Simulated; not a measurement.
EuCd2P2:

```
Eu Cd P
1.0
     4.33973    0.00000    0.00000
    -2.16986    3.75832    0.00000
     0.00000    0.00000    7.13262
Eu Cd P
1 2 2
Direct
  0.00000 0.00000 0.00000
  0.33333 0.66667 0.63841
  0.66667 0.33333 0.36159
  0.33333 0.66667 0.24703
  0.66667 0.33333 0.75297
```

The cell is a database's computed one.

| Item | Value |
| --- | --- |
| Program | unnamed code |
| Task | relaxation of cell and atoms |
| Functional | revPBE |
| Dispersion | D3(BJ) |
| Potentials or basis | built-in PAW |
| Cutoff | 420 eV (not typed: the program's choice for these potentials) |
| k mesh | 7 × 7 × 4 |
| Occupations | fermi-dirac, width 0.05 eV |
| Spin | collinear spin, ferromagnetic start |
| Starting moments | [7.0, 0.0, 0.0, 0.0, 0.0] μB |

At the start: volume 23.27 Å³/atom.

Where does the relaxation end?

It ends after 5 steps and the volume is 21.84 Å³/atom (-6.1 %); space group P-3m1 (No. 164, to 0.05 Å); moment 7.00 μB per cell.

The path:
```
step  energy change (eV)  largest force (eV/Å)  volume (Å³)
   1              0.0000                0.1489       116.33
   2             -0.0754                0.1119       106.94
   3             -0.0873                0.0250       109.54
   4             -0.0878                0.0004       109.20
   5             -0.0851                0.0003       109.20
```

Final structure:
```yaml
crystal:
  lattice:
    - [4.27611, 0.00000, 0.00000]
    - [-2.13806, 3.70322, 0.00000]
    - [0.00000, 0.00000, 6.89588]
  atoms:
    - { symbol: Eu, position: [0.00000, 0.00000, 0.00000] }
    - { symbol: Cd, position: [0.33333, 0.66667, 0.63893] }
    - { symbol: Cd, position: [0.66667, 0.33333, 0.36107] }
    - { symbol: P, position: [0.33333, 0.66667, 0.23937] }
    - { symbol: P, position: [0.66667, 0.33333, 0.76063] }
```

Caveat: the plane-wave basis is chosen anew once the cell has moved, so the energies of steps on either side of that aren't comparable; a cell with one magnetic atom can't hold antiferromagnetic order, which such compounds often take; without U or exact exchange the f levels are misplaced, which can close gaps and shift moments and volumes; pairwise dispersion overbinds metals, which lowers pressure and volume; the PAW data sets come from PBE, with cores solved anew for the run's functional, which leaves a small shift of forces and pressure.

Cost: the revPBE+D3(BJ) cell relaxation behind this (5 atoms in its input) needed 17 s of wall time on 2 threads of AMD EPYC 9R45 (Zen 5), with a peak memory of 0.63 GiB. Command: `dft run input.yaml --threads 2 --pin off --max-ram 5632MiB --backend cpu --events-out ev --progress --plain --runs-dir out`. The host was shared, and the program was a development build.
